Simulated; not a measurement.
## AlN: O interstitial

The calculation used DFT PBE, scalar-relativistic, plane waves, PAW. (420 eV cutoff, 2×2×2 k-mesh, shifted by half a step, Gaussian smearing of 0.01 eV, collinear spin in charge -1 alone)

Host crystal, relaxed:

```yaml
crystal:
  lattice:
    - [0.00000, 2.20159, 2.20159]
    - [2.20159, 0.00000, 2.20159]
    - [2.20159, 2.20159, 0.00000]
  atoms:
    - { symbol: Al, position: [0.00000, 0.00000, 0.00000] }
    - { symbol: N, position: [0.75000, 0.75000, 0.75000] }
```

Supercell of 32 atoms, rows in host cell vectors: -1 3 -1; 3 -1 -1; -1 -1 -1. Atoms relax at the host's cell from a start displaced at random by 0.06 Å near the defect, so other minima may exist. The cell is small, so energies carry finite-size errors of tenths of an eV. The host's Kohn–Sham gap is 3.31 eV. Atoms are taken from and returned to the elements' standard states. Charged cells are corrected for image charges with the computed static dielectric tensor (mean 8.7) and aligned with the host's potential at far atoms (alignment terms reach 1.02 eV; the program doubts the alignment in some charges, where it is up to 1.02 eV). No band-filling term is added, and the Fermi level counts from the host's valence band top.

Starting moments were lost in some runs.

Defect: O interstitial at (0.250, 0.250, 0.250) of the host cell.

(1) What is the formation energy of the neutral defect?

(2) Does the neutral defect carry a moment, and how do its surroundings relax?

(3) Charges 0, -1, -2 were computed. Which is stable where in the gap?

## Answers

(1) 1.73 eV.

(2) The neutral run had no spin polarisation, so a moment wasn't tested. The nearest neighbours before are 4 Al at 1.91 Å, 6 N at 2.20 Å; after relaxation the atoms near the site are 1 N at 1.47 Å, 1 Al at 1.72 Å, 1 Al at 1.91 Å; the largest move is 1.43 Å.

(3) Among the charges computed the stable one is 0 at the valence band top and stays so across the gap. In charge -1, -2 the extra carrier would gain by moving to a band edge of the host, so it isn't bound in the gap. In charge -1 the cell has partly filled bands: a level of the defect may be part filled, the carrier may sit in the host's bands, or levels may cross between the k points, so transitions that involve it are doubtful. Other sites of the defect weren't tried. Levels between neighbouring charges: (0/-1) 4.04 eV, (-1/-2) 4.43 eV.

Time and hardware: 7 of the runs behind this took 1.1 to 82 s of wall time each (median 39 s), on 1 to 4 threads of AMD EPYC 9R45 (Zen 5) or virtual AMD Turin (Zen 5), where recorded. Among them: PBE single point (32 atoms), 1.1 s on 4 threads; PBE relaxation (3 runs, 33 atoms), 42 to 82 s each on 4 threads. Launch command of the longest: `dft run input.yaml --threads 4 --pin off --max-ram 10240MiB --backend cpu --events-out ev --progress --plain --runs-dir out`. This isn't a like-for-like benchmark. Some machines were shared with other jobs. The program was a development build.
